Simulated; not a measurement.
# MgSc: strain energy, fitted

MgSc, Pm-3m, a = 3.563 Å. The structure is a Materials Project entry; whether it is the stable form wasn't checked. The program: PBEsol, PAW, 420 eV, Γ-centred 12×12×12 mesh on 2 atoms, Gaussian smearing 0.10 eV; no spin polarisation. Series: strain along c alone, the other axes held, atoms fixed by symmetry; x is the strain in per cent. y is the free energy over the unstrained cell, V0 = 22.618 Å³/atom.

```tsv
x (%)	y (meV/atom)
-3.0	?
-2.0	1.91
-1.0	0.46
0.0	0.00
1.0	0.45
2.0	1.76
3.0	3.87
```

Fit y = c2 x² + c3 x³ to the other rows, turn c2 into a modulus, and predict the missing energy.

Least squares on the rows shown. y = 0.4584 x² − 0.009434 x³. In eV per unit strain² c2 is 4.584; this is C33 with relaxed ions (E = ½ C33 V0 ε²): 2 × 4.584 × 160.2 / (22.618) = 65 GPa. At x = -3.0 the fit asked for gives 4.38 meV/atom. The run gave 4.43 meV/atom, so the fit is 0.05 meV/atom too low, a small miss on the scale of the series.

Run times: 7 of the runs behind this (PBEsol single point; inputs of 2 atoms) took 4.1 to 16 s of wall time each (median 13 s), on one thread (processor not recorded). The program was a development build.
